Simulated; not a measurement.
Computed with DFT PBE, scalar-relativistic, plane waves, PAW. All cells share a 420 eV cutoff and Γ-centred k meshes spaced at most about 0.3 Å⁻¹ (2π included). No spin polarisation in the final relaxations.

All energies are static (0 K, no zero-point motion).

Two forms of GeF2 were relaxed alike.

1.

Space group P4_2mc (No. 105). a = 5.620 Å, b = 5.620 Å, c = 5.494 Å, α = 90.00°, β = 90.00°, γ = 90.00°
| atom | site | symmetry | x | y | z |
| --- | --- | --- | --- | --- | --- |
| Ge | 2c | 2mm. | 0.0000 | 0.5000 | 0.4119 |
| F | 4d | .m. | 0.7302 | 0.0000 | 0.6874 |

2.

Space group P2_12_12_1 (No. 19). a = 5.135 Å, b = 5.242 Å, c = 8.397 Å, α = 90.00°, β = 90.00°, γ = 90.00°
```tsv
atom	site	symmetry	x	y	z
Ge	4a	1	0.2197	0.5364	0.1246
F	4a	1	0.9704	0.6397	0.9719
F	4a	1	0.1070	0.7738	0.2778
```

Problem. Which would you expect to be lower, and how large is the difference?

Solution. Cell 2 is lower, by 210 meV/atom. Cell 1 has space group P4_2mc (No. 105), 28.9 Å³/atom and a gap of 3.64 eV on its mesh; cell 2 has space group P2_12_12_1 (No. 19), 18.8 Å³/atom and a gap of 4.06 eV. Counting F atoms around Ge (those within 1.25 times the shortest such distance or 1.15 times the sum of covalent radii, 1.27 where that leaves under three; a plus sign parts nearer from farther groups), cell 1 has Ge 2 and cell 2 has Ge 2+2. Origin: cell 1 was invented; cell 2 is a cell as deposited in COD, relaxed.

No dispersion correction is applied, so the spacing and binding between layers, chains or molecules are poorly described (P4_2mc, P2_12_12_1), and this can change margins and order among such cells. Kohn–Sham gaps at this level usually fall short of measured ones. Cells relaxed within their symmetry can be saddle points.

The deposited form is favoured because it links its GeF2 units, whereas the invented cell packs discrete bent molecules. Divalent germanium keeps a lone pair but has empty 4p character to accept fluoride electron density. In the denser cell, each Ge uses this acidity to add two longer, weaker Ge–F bridges to its two short bonds, and the lone pair occupies the open side. The molecular cell forgoes these contacts, which probably accounts for most of the 210 meV/atom; missing dispersion would more likely widen the margin than reverse it. The larger gap of the denser form fits the same picture, since fluoride donation should push the Ge 4p-derived empty states upward.

The 2+2 environment does differ from the known crystal, where germanium has three nearer fluorines and a distinctly weaker fourth contact. The semilocal functional may even out the bridges too much, with the missing dispersion another possible contributor. The preference for a bridged structure is therefore better supported than the detailed bond pattern.

Cost: of two of the runs behind this (PBE cell relaxation; inputs of 6 to 12 atoms), the shorter needed 19 s of wall time and the longer 8.5 min, on one thread of Intel Xeon Platinum 8259CL (Skylake/Cascade Lake). Launch command: `dft run input.yaml --threads 1 --pin off --max-ram 2560MiB --backend cpu --events-out ev --progress --plain --runs-dir out`. The hosts were shared, and the program was a development build.
